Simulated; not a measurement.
**In2Au under changes of volume**

One of the cells (22.907 Å³/atom); the others are scaled copies at fixed shape and fractional positions:

```xyz
3
Lattice="0.0000 3.2510 3.2510 3.2510 0.0000 3.2510 3.2510 3.2510 0.0000" Properties=species:S:1:pos:R:3 pbc="T T T"
Au    0.0000    0.0000    0.0000
In    4.8765    4.8765    4.8765
In    1.6255    1.6255    1.6255
```

* Program: an electronic-structure code
* Functional: PBEsol
* Potentials or basis: all-electron LAPW, scalar-relativistic
* Cutoff: 259 eV (chosen from the basis error)
* Basis error allowed: 0.001 eV/atom
* k mesh: 7 × 7 × 7
* Occupations: fermi-dirac, width 0.05 eV
* Spin: no spin polarisation

```tsv
volume (Å³/atom)	energy over the lowest point (meV/atom)	pressure (GPa)
21.532	35.76	6.9
21.990	?	?
22.448	8.49	3.0
22.907	2.39	1.5
23.365	0.00	0.2
23.823	0.79	-0.9
24.281	4.71	-2.0
```

Problem. What does the run at 21.990 Å³/atom give?

Solution. Energy over the lowest point 19.37 meV/atom; pressure 4.8 GPa.

Worked out: A Birch-Murnaghan fit of order 3 (a polynomial in V^(-2/3)) to the other rows has its minimum at 23.45 Å³/atom with B0 = V·E''(V) = 57 GPa (rough, since the energies scatter). It gives 19.45 meV/atom at 21.990 Å³/atom, against the run's 19.37, and -dE/dV = 4.7 GPa, against 4.8.

Energies are extrapolated to zero smearing.

Timing: 7 timed runs behind this (PBEsol single point; inputs of 3 atoms) took 9.4 to 12 s of wall time each (median 10 s), on 2 threads of Arm Neoverse V2. Launch command: `dft run input.yaml --threads 2 --pin off --max-ram 8192MiB --backend cpu --events-out ev --progress --plain --runs-dir out`. The hosts were shared, so the times are rough. The program was a development build.
